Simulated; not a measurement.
SnSeS: the effect of functional

Crystal: SnSeS.

```
CELL_PARAMETERS angstrom
3.73497 0.00000 0.00000
-1.86748 3.23458 0.00000
0.00000 0.00000 6.32131
ATOMIC_POSITIONS crystal
Sn 0.33333 0.66667 0.00765
Se 0.00000 0.00000 0.75771
S 0.66667 0.33333 0.23464
```

The cell comes from a database or a generator and needn't be the stable form of this composition.

The cell isn't the ideal one: volume scaled by 0.98.

Alike in all runs:

- Program: an electronic-structure code
- Task: single point
- Potentials or basis: built-in PAW
- k mesh: 8 × 8 × 4
- Occupations: fermi-dirac, width 0.05 eV
- Spin: no spin polarisation

| functional | cutoff | gap on the mesh (eV) | pressure (GPa) | largest force (eV/Å) |
| --- | --- | --- | --- | --- |
| LDA | 420 eV (not typed: the program's choice for these potentials) | ? | ? | ? |
| PBEsol | 420 eV (not typed: the program's choice for these potentials) | 0.96 | 0.7 | 0.25 |
| r2SCAN | 500 eV (not typed: the program's choice for these potentials) | 1.34 | 1.4 | 0.19 |

**Question.** What does the run with functional LDA give?

**Answer.** gap on the mesh 0.88 eV; pressure -1.0 GPa; largest force 0.12 eV/Å.

Caveats: spin-orbit coupling is left out, which moves the levels of the heavy elements; the PAW data sets come from PBE, with cores solved anew for the run's functional, which leaves a small shift of forces and pressure; this functional lacks dispersion, which binds the layers, so the pressure and a relaxed spacing across them are unreliable (some runs).

A k mesh can miss the band edges.

Wall time of the runs with 3 atoms in the input: PBEsol single point, 3.4 s; LDA single point, 5.1 s; r2SCAN single point, 6.6 s. They ran on one thread of Intel Xeon at 2.3 GHz. Launch command: `dft run input.yaml --threads 1 --pin off --max-ram 3584MiB --backend cpu --events-out ev --progress --plain --runs-dir out`. This isn't a like-for-like benchmark. The hosts were shared, so the times are rough. The program was a development build.
